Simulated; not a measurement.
**Two runs on NiSe**

Structure from Materials Project entry mp-662 (possibly hypothetical). The listed cell was then made from it by scaling, straining or moving an atom.

First run: DFT, PBEsol, PAW with the program's default frozen-core files, scalar-relativistic.

Command: `dft run input.yaml --threads 1 --pin off --max-ram 3072MiB --backend cpu --events-out ev --progress --plain --runs-dir out` The run took 92 s on 1 thread of Intel(R) Xeon(R) Processor @ 2.50GHz (Skylake/Cascade Lake), on a shared host, peak memory 0.49 GiB.

```yaml
crystal:
  lattice:
    - [3.5816343144, 0.0, 0.0]
    - [-1.7908171572, 3.1017863033, 0.0]
    - [0.0, 0.0, 5.1423462605]
  atoms:
    - { symbol: Ni, position: [0.0, 0.0, 0.0] }
    - { symbol: Ni, position: [0.0, 0.0, 0.5] }
    - { symbol: Se, position: [0.3333333333, 0.6666666667, 0.25] }
    - { symbol: Se, position: [0.6666666667, 0.3333333333, 0.75] }
kpoints:
  mp_grid: { grid: [10, 10, 6] }
scf:
  occupations: { method: fermi_dirac, width: 0.05 }
hamiltonian:
  xc: pbesol
  pseudopotentials: { kind: paw }
output:
  forces: true
  stress: true
  efg: { contact_densities: true }
relax:
  f_tol: 0.005
  max_steps: 80
  cell: {}
```

Result: converged; relaxed volume 14.711 Å³/atom; 29 SCF iterations in all.

Spin polarisation is left out, and whether a magnetic state lies lower isn't shown here.

A second input differs as follows:

```diff
@@ -13,4 +13,5 @@
 scf:
   occupations: { method: fermi_dirac, width: 0.05 }
+  max_iter: 100
 hamiltonian:
   xc: pbesol
@@ -21,6 +22,6 @@
   efg: { contact_densities: true }
 relax:
-  f_tol: 0.005
-  max_steps: 80
+  f_tol: 1.0e-09
+  max_steps: 30
   cell: {}
```

Task: Does the change harm the result?

Result: Not here: the run converged; energy at zero smearing 0.0 meV/atom from the first run; relaxed volume 14.711 Å³/atom; 29 SCF iterations in all, so the odd setting did no harm in this case.
